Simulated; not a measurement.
## SnO (P4/nmm), bands, slopes and optics on a fine k mesh: input and output

Computed with r²SCAN, all-electron LAPW, scalar-relativistic; not a measurement.

Cell and atoms were relaxed beforehand by PAW with this functional.

Command line:

```sh
dft run input.yaml --threads 2 --pin off --max-ram 6144MiB --backend cpu --events-out ev --progress --plain --runs-dir out
```

Input file:

```yaml
crystal:
  lattice:
    - [3.80733428614, 0.0, 0.0]
    - [0.0, 3.80733428614, 0.0]
    - [0.0, 0.0, 4.9317449652]
  atoms:
    - { symbol: Sn, position: [0.5, 0.0, 0.232658086881] }
    - { symbol: Sn, position: [0.0, 0.5, 0.767341913119] }
    - { symbol: O, position: [0.0, 0.0, 0.0] }
    - { symbol: O, position: [0.5, 0.5, 0.0] }
kpoints:
  mp_grid: { grid: [10, 10, 8] }
scf:
  occupations: { method: fixed }
hamiltonian:
  xc: r2scan
  pseudopotentials: { kind: all_electron, lapw: { basis_error: 0.001 } }
output:
  forces: true
  stress: true
  eigenvalues: true
  eigenstates:
    nscf_kmesh: { grid: [10, 10, 8] }
    de_dk: true
    e_range: [-9, 10.35208858079]
  optics:
    e_range: [0, 25]
    de: 0.2
    sigma: 0.25
    bands: { spectra_wanted_up_to: 25 }
    nscf_kmesh: { grid: [10, 10, 8] }
checkpoint:
  write: ck
  write_wavefunctions: false
```

Output:

```
Warning: RAYON_NUM_THREADS=2 ignored (pool sized by the plan → 2); use --threads N
LAPW: plane waves up to 9.529 Å⁻¹, error target 1.0e-3 eV per atom; small_component_spin mean_spin; O in spheres of 0.986 Å, 8 of its electrons in bands, Dirac shells []; Sn in spheres of 1.237 Å, 32 of its electrons in bands, ...
Engine: dft, x86_64-unknown-linux-gnu
Pseudopotentials: kind: all_electron
Pseudopotential: Sn, LAPW, valence charge 32, lapw/all_electron/scalar/gaussian/Sn, Koelling and Harmon's equation, gaussian nucleus
Pseudopotential: O, LAPW, valence charge 8, lapw/all_electron/scalar/gaussian/O, Koelling and Harmon's equation, gaussian nucleus
Functional definition: r2SCAN
  parameter k0 = 0.174
  parameter k1 = 0.065
  parameter a1 = 4.9479
  exchange = r2scan_x(k0 = k0, k1 = k1, a1 = a1)
  correlation = r2scan_c
davidson cushion auto → on  (no smearing: the cushion is to keep the highest requested band from converging to the state above it; pin scf.eigensolver.cushion to override)
Crystal: 4 atoms, lattice volume = 71.490 Å³
Basis set: ecut = 345.9415703980025 eV, 1035 PW (Γ), exchange–correlation at level 3
[... 26 lines left out ...]
SCF 1 converged in 13 iterations: F = -340325.019221 eV  dr2 = 6.38e-13
NSCF: frozen V_eff on 105 k-points
the basis was enlarged: its passes take 14.8 MiB over the memory plan, 2 of 2 planned eigensolver slots
NSCF: frozen V_eff on 105 k-points
SCF converged after 13 iterations
Free energy (F): -340325.019221 eV
Harris-Foulkes:  -340325.019221 eV  (|F-HF|=5.82e-11)
Internal energy: -340325.019221 eV  (E = F + TS)
E sigma→0 (E₀):  -340325.019221 eV
Fermi energy:    11.932340 eV
--- Per-component energies (eV) ---
  E_band       = -12747.043141
  E_kinetic    = 357682.023757
  E_xc         = -9514.142222
  E_electrostatic = -688492.900756  (all electrons and nuclei)
  E_smearing   = -0.000000  (= −TS)
  E_closure    = 0.000000  (closes the sum)
  Σ components = -340325.019221   (vs F -340325.019221, Δ=0.00e0)
  Basis errors (estimates in eV, not in F): energy 6.2e-4 per atom: plane waves 5.6e-4 (3.2e-4 summed), levels above the bands 0.0e0, relativity 4.3e-8, radial functions 5.3e-5, core shells 3.7e-8; eigenvalues (radial functions ...
--- Forces (eV/Å), atoms counted from 1 ---
  atom   1  Sn     0.00000000     0.00000000    -0.00618368
  atom   2  Sn     0.00000000     0.00000000     0.00618368
  atom   3  O     -0.00000000     0.00000000     0.00000000
  atom   4  O     -0.00000000     0.00000000    -0.00000000
  max |Σ_I F_I| component: 3.47e-18 eV/Å
--- Stress (GPa, compression-positive) ---
        0.036187       0.000000       0.000000
        0.000000       0.036187       0.000000
        0.000000       0.000000       0.009131
  P = ⅓ Tr σ = 0.0272 GPa (0.272 kbar)
--- Fermi surface from the table of eigenstates not read: on its mesh, or on one of the eight of every second point, the electrons fill whole bands (an insulator's do; a metal wants a denser output.eigenstates.nscf_kmesh) ---
```

Self-consistency was reached.

**Dielectric function**

Independent-particle optical response of a crystal from Kohn-Sham bands on the fine mesh, no local fields or excitons; Cartesian axes as in the input.

```json
{"Fine mesh": "10, 10, 8", "Line width": "0.25 eV", "Further gaussian width": "0.3 eV"}
```

| photon energy (eV) | dielectric real xx | dielectric imag xx | dielectric real zz | dielectric imag zz |
| --- | --- | --- | --- | --- |
| 0.4 | 7.554 | 0 | 6.343 | 0 |
| 0.8 | 7.746 | 0 | 6.468 | 0 |
| 1.2 | 8.114 | 0.001 | 6.706 | 0.001 |
| 1.6 | 8.783 | 0.022 | 7.136 | 0.024 |
| 2 | 10.03 | 0.282 | 7.893 | 0.25 |
| 2.4 | 11.96 | 1.575 | 8.792 | 1.136 |
| 2.8 | 13.5 | 5.127 | 9.018 | 2.593 |
| 3.2 | 11.5 | 10.1 | 8.705 | 3.537 |
| 3.6 | 6.426 | 11.65 | 9 | 4.603 |
| 4 | 3.182 | 9.834 | 8.623 | 6.529 |
| 4.4 | 2.461 | 8.23 | 7.578 | 8.443 |
| 4.8 | 1.817 | 8.13 | 4.801 | 10.6 |
| 5.2 | 0.165 | 7.496 | 0.529 | 9.772 |
| 5.6 | -0.711 | 5.848 | -1.199 | 6.522 |
| 6 | -0.608 | 4.48 | -0.425 | 4.244 |
| 6.4 | -0.244 | 3.648 | 0.774 | 3.59 |
| 6.8 | 0.209 | 3.102 | 1.652 | 4.089 |
| 7.2 | 0.693 | 2.951 | 1.035 | 5.295 |
| 7.6 | 0.899 | 3.03 | -0.716 | 4.868 |
| 8 | 1.026 | 3.054 | -1.133 | 3.33 |
| 8.4 | 1.122 | 3.357 | -0.626 | 2.431 |
| 8.8 | 0.679 | 3.694 | -0.17 | 2.109 |
| 9.2 | 0.041 | 3.482 | 0.204 | 1.948 |
| 9.6 | -0.194 | 2.925 | 0.432 | 2.048 |
| 10 | -0.074 | 2.579 | 0.398 | 2.035 |
| 10.4 | 0.038 | 2.504 | 0.517 | 1.891 |
| 10.8 | -0.087 | 2.553 | 0.734 | 2.012 |
| 11.2 | -0.352 | 2.403 | 0.647 | 2.279 |
| 11.6 | -0.591 | 2.128 | 0.376 | 2.396 |
| 12 | -0.714 | 1.637 | -0.029 | 2.361 |
| 12.4 | -0.501 | 1.197 | -0.362 | 1.972 |
| 12.8 | -0.243 | 1.032 | -0.377 | 1.574 |
| 13.2 | -0.119 | 0.902 | -0.337 | 1.244 |
| 13.6 | 0.075 | 0.736 | -0.12 | 0.929 |
| 14 | 0.312 | 0.682 | 0.176 | 0.852 |
| 14.4 | 0.504 | 0.726 | 0.378 | 0.921 |
| 14.8 | 0.604 | 0.793 | 0.41 | 1.126 |
| 15.2 | 0.706 | 0.827 | 0.148 | 1.159 |
| 15.6 | 0.818 | 0.94 | 0.016 | 0.864 |
| 16 | 0.857 | 1.113 | 0.182 | 0.592 |
| 16.4 | 0.749 | 1.367 | 0.437 | 0.572 |
| 16.8 | 0.381 | 1.422 | 0.51 | 0.692 |
| 17.2 | 0.158 | 1.172 | 0.469 | 0.721 |
| 17.6 | 0.145 | 0.939 | 0.423 | 0.687 |
| 18 | 0.201 | 0.757 | 0.411 | 0.596 |
| 18.4 | 0.34 | 0.64 | 0.448 | 0.508 |
| 18.8 | 0.474 | 0.676 | 0.518 | 0.438 |
| 19.2 | 0.441 | 0.744 | 0.596 | 0.402 |
| 19.6 | 0.392 | 0.677 | 0.673 | 0.39 |
| 20 | 0.409 | 0.617 | 0.734 | 0.389 |
| 20.4 | 0.43 | 0.562 | 0.816 | 0.403 |
| 20.8 | 0.464 | 0.53 | 0.865 | 0.472 |
| 21.2 | 0.483 | 0.502 | 0.859 | 0.532 |
| 21.6 | 0.504 | 0.478 | 0.826 | 0.575 |
| 22 | 0.496 | 0.453 | 0.754 | 0.578 |
| 22.4 | 0.505 | 0.379 | 0.71 | 0.495 |
| 22.8 | 0.566 | 0.322 | 0.762 | 0.422 |
| 23.2 | 0.628 | 0.302 | 0.824 | 0.418 |
| 23.6 | 0.683 | 0.291 | 0.86 | 0.436 |
| 24 | 0.743 | 0.304 | 0.878 | 0.46 |
| 24.4 | 0.768 | 0.346 | 0.873 | 0.489 |
| 24.8 | 0.75 | 0.359 | 0.842 | 0.492 |

**Optical peaks**

Highest local maxima between 0.6 eV and the top less 1.5 eV.

* Fine mesh: 10, 10, 8
* Window top: 25 eV
* Line width: 0.25 eV
* Further gaussian width: 0.3 eV
* Highest loss peak energy x: 13.68 eV
* Highest loss peak height x: 1.344
* Highest eps2 peak energy x: 3.535 eV
* Highest eps2 peak height x: 11.65
* Highest loss peak energy z: 15.99 eV
* Highest loss peak height z: 1.544
* Highest eps2 peak energy z: 4.919 eV
* Highest eps2 peak height z: 10.7
* Dielectric electronic (x, y, z): 7.461, 7.461, 6.282

### Optical constants

Normal incidence from vacuum, light polarised along x.

| Quantity | Value |
| --- | --- |
| Fine mesh | 10, 10, 8 |
| Line width | 0.25 eV |
| Further gaussian width | 0.3 eV |

| photon energy (eV) | refractive index | extinction | reflectivity | loss function | absorption (×10⁵ cm⁻¹) |
| --- | --- | --- | --- | --- | --- |
| 0.4 | 2.748 | 0 | 0.2176 | 0 | 0 |
| 0.8 | 2.783 | 0 | 0.2222 | 0 | 0 |
| 1.2 | 2.849 | 0 | 0.2307 | 0 | 0 |
| 1.6 | 2.964 | 0.004 | 0.2454 | 0.0003 | 0.006 |
| 2 | 3.167 | 0.045 | 0.2706 | 0.0028 | 0.09 |
| 2.4 | 3.466 | 0.227 | 0.3066 | 0.0108 | 0.553 |
| 2.8 | 3.737 | 0.686 | 0.3475 | 0.0246 | 1.947 |
| 3.2 | 3.661 | 1.38 | 0.3802 | 0.0431 | 4.474 |
| 3.6 | 3.141 | 1.854 | 0.3897 | 0.0658 | 6.766 |
| 4 | 2.6 | 1.891 | 0.3711 | 0.092 | 7.668 |
| 4.4 | 2.351 | 1.751 | 0.3421 | 0.1115 | 7.807 |
| 4.8 | 2.253 | 1.805 | 0.3488 | 0.1171 | 8.78 |
| 5.2 | 1.957 | 1.915 | 0.3692 | 0.1333 | 10.09 |
| 5.6 | 1.609 | 1.817 | 0.3633 | 0.1685 | 10.31 |
| 6 | 1.399 | 1.601 | 0.3274 | 0.2192 | 9.739 |
| 6.4 | 1.306 | 1.396 | 0.2812 | 0.2729 | 9.058 |
| 6.8 | 1.288 | 1.204 | 0.2293 | 0.3209 | 8.299 |
| 7.2 | 1.365 | 1.081 | 0.1926 | 0.3211 | 7.891 |
| 7.6 | 1.425 | 1.063 | 0.1871 | 0.3033 | 8.192 |
| 8 | 1.457 | 1.048 | 0.1832 | 0.2943 | 8.496 |
| 8.4 | 1.527 | 1.099 | 0.1957 | 0.268 | 9.36 |
| 8.8 | 1.489 | 1.24 | 0.2299 | 0.2618 | 11.06 |
| 9.2 | 1.327 | 1.312 | 0.2561 | 0.2871 | 12.23 |
| 9.6 | 1.17 | 1.25 | 0.2538 | 0.3403 | 12.16 |
| 10 | 1.12 | 1.152 | 0.2305 | 0.3874 | 11.68 |
| 10.4 | 1.127 | 1.11 | 0.2169 | 0.3993 | 11.71 |
| 10.8 | 1.111 | 1.149 | 0.2307 | 0.3913 | 12.58 |
| 11.2 | 1.019 | 1.179 | 0.2544 | 0.4074 | 13.38 |
| 11.6 | 0.899 | 1.183 | 0.2816 | 0.4362 | 13.91 |
| 12 | 0.732 | 1.118 | 0.3109 | 0.5132 | 13.6 |
| 12.4 | 0.631 | 0.948 | 0.2908 | 0.7112 | 11.91 |
| 12.8 | 0.639 | 0.807 | 0.2342 | 0.9177 | 10.47 |
| 13.2 | 0.629 | 0.717 | 0.2058 | 1.09 | 9.593 |
| 13.6 | 0.638 | 0.577 | 0.1537 | 1.344 | 7.953 |
| 14 | 0.729 | 0.468 | 0.0912 | 1.212 | 6.642 |
| 14.4 | 0.833 | 0.436 | 0.0613 | 0.9289 | 6.362 |
| 14.8 | 0.895 | 0.443 | 0.0548 | 0.7976 | 6.65 |
| 15.2 | 0.947 | 0.437 | 0.0486 | 0.6997 | 6.727 |
| 15.6 | 1.016 | 0.463 | 0.0501 | 0.6053 | 7.314 |
| 16 | 1.063 | 0.523 | 0.0613 | 0.5643 | 8.487 |
| 16.4 | 1.074 | 0.636 | 0.0872 | 0.5625 | 10.58 |
| 16.8 | 0.963 | 0.739 | 0.1244 | 0.656 | 12.58 |
| 17.2 | 0.819 | 0.716 | 0.1427 | 0.8381 | 12.47 |
| 17.6 | 0.74 | 0.634 | 0.1371 | 1.04 | 11.32 |
| 18 | 0.702 | 0.54 | 0.1194 | 1.234 | 9.847 |
| 18.4 | 0.73 | 0.439 | 0.0834 | 1.218 | 8.181 |
| 18.8 | 0.806 | 0.419 | 0.0621 | 0.9919 | 7.988 |
| 19.2 | 0.808 | 0.46 | 0.0714 | 0.9946 | 8.953 |
| 19.6 | 0.766 | 0.442 | 0.0755 | 1.107 | 8.781 |
| 20 | 0.758 | 0.407 | 0.0688 | 1.127 | 8.246 |
| 20.4 | 0.754 | 0.373 | 0.062 | 1.122 | 7.707 |
| 20.8 | 0.764 | 0.346 | 0.0543 | 1.068 | 7.302 |
| 21.2 | 0.768 | 0.327 | 0.0498 | 1.035 | 7.023 |
| 21.6 | 0.774 | 0.309 | 0.0452 | 0.9916 | 6.766 |
| 22 | 0.764 | 0.296 | 0.0448 | 1.003 | 6.605 |
| 22.4 | 0.754 | 0.252 | 0.0395 | 0.9511 | 5.713 |
| 22.8 | 0.78 | 0.206 | 0.0283 | 0.7586 | 4.766 |
| 23.2 | 0.814 | 0.186 | 0.0208 | 0.6225 | 4.364 |
| 23.6 | 0.844 | 0.173 | 0.0157 | 0.5282 | 4.127 |
| 24 | 0.879 | 0.173 | 0.0125 | 0.4721 | 4.208 |
| 24.4 | 0.897 | 0.193 | 0.0131 | 0.488 | 4.769 |
| 24.8 | 0.889 | 0.202 | 0.0147 | 0.5199 | 5.08 |

Limits of these numbers: no spin-orbit coupling on heavy atoms; semilocal gaps are low, and what follows the gap (onsets, screening, light masses) shifts with it; no dispersion correction, so the spacing and stiffness between layers or molecules are poor; spectra summed at the mesh points alone.

It took 2.8 min on 2 threads of Intel(R) Xeon(R) Platinum 8375C CPU @ 2.90GHz (Ice Lake) (shared host), peak memory 1.1 GiB.
